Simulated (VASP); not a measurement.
CSO:

```
S O C
1.0
     3.20370    1.84966    1.96805
    -3.20370    1.84966    1.96805
     0.00000   -3.69931    1.96805
S O C
1 1 1
Cartesian
  0.0000 0.0000 3.1942
  0.0000 0.0000 5.8539
  0.0000 0.0000 4.7098
```

The cell comes from a database or a generator and needn't be the stable form of this composition.

The cell isn't the ideal one: volume scaled by 0.92.

- Program: VASP 6.6.1
- Task: relaxation of cell and atoms
- Functional: optPBE-vdW
- Potentials or basis: VASP PAW PBE potentials, release 64 (S, O, C)
- Cutoff: 600 eV
- k mesh: 7 × 7 × 7
- Occupations: tetrahedron
- Spin: no spin polarisation

At the start: pressure 5.8 GPa; volume 23.32 Å³/atom.

How do energy, volume and symmetry change on relaxing?

Over 28 steps the energy falls by 43.0 meV/atom and the volume is 21.35 Å³/atom (-8.5 %); space group R3m (No. 160, to 0.05 Å).

The path:
```tsv
step	energy change (eV)	largest force (eV/Å)	pressure (GPa)	volume (Å³)
1	0.0000	3.7593	5.79	69.97
2	3.9063	10.1314	-19.31	78.43
3	0.1796	5.7958	-7.80	72.08
4	-0.0789	2.6882	-2.24	70.88
5	-0.0972	2.1957	-0.80	70.62
6	-0.1005	1.8822	0.07	70.47
7	0.2576	7.3631	-2.32	71.52
8	-0.1173	0.1466	-0.78	70.64
9	-0.1174	0.1710	-0.71	70.63
10	-0.1174	0.1809	-0.69	70.62
11	-0.1093	1.3243	1.23	69.90
12	-0.1180	0.1062	-0.32	70.48
13	-0.1193	0.1197	-0.27	70.03
14	-0.1219	0.3578	-0.07	68.69
15	-0.1220	0.9652	0.38	66.06
16	-0.1229	0.6589	0.15	67.37
17	-0.1231	0.6470	0.15	67.31
18	-0.1236	0.6133	0.16	67.14
19	-0.1246	0.5445	0.18	66.81
20	-0.1262	0.4073	0.23	66.14
21	-0.1282	0.2345	0.33	64.81
22	-0.1265	0.4170	0.62	62.21
23	-0.1285	0.1870	0.41	64.06
24	-0.1288	0.0992	0.22	64.06
25	-0.1289	0.0812	0.00	64.05
26	-0.1289	0.0750	0.03	64.05
27	-0.1289	0.0309	0.02	64.06
28	-0.1289	0.0023	0.02	64.06
```

Final structure:
```cif
data_structure
_symmetry_space_group_name_H-M 'P 1'
_symmetry_Int_Tables_number 1
_cell_length_a 4.0538
_cell_length_b 4.0538
_cell_length_c 4.0538
_cell_angle_alpha 98.684
_cell_angle_beta 98.684
_cell_angle_gamma 98.684
_cell_volume 64.06
loop_
_atom_site_label
_atom_site_type_symbol
_atom_site_fract_x
_atom_site_fract_y
_atom_site_fract_z
_atom_site_occupancy
S1 S 0.53240 0.53240 0.53240 1
O1 O 0.99928 0.99928 0.99928 1
C1 C 0.79852 0.79852 0.79852 1
```

Caveat: the standard files for N, O and F lose accuracy on very short bonds; the PAW data sets were made with another functional, which shifts forces and pressure a little.

Run time: the optPBE-vdW cell relaxation behind this (3 atoms in its input) took 20 min (wall time) on one MPI rank of AMD EPYC 9R45 (Zen 5). Launch command: `mpirun -np 1 vasp_std > vasp.out`. The host was shared with other jobs.
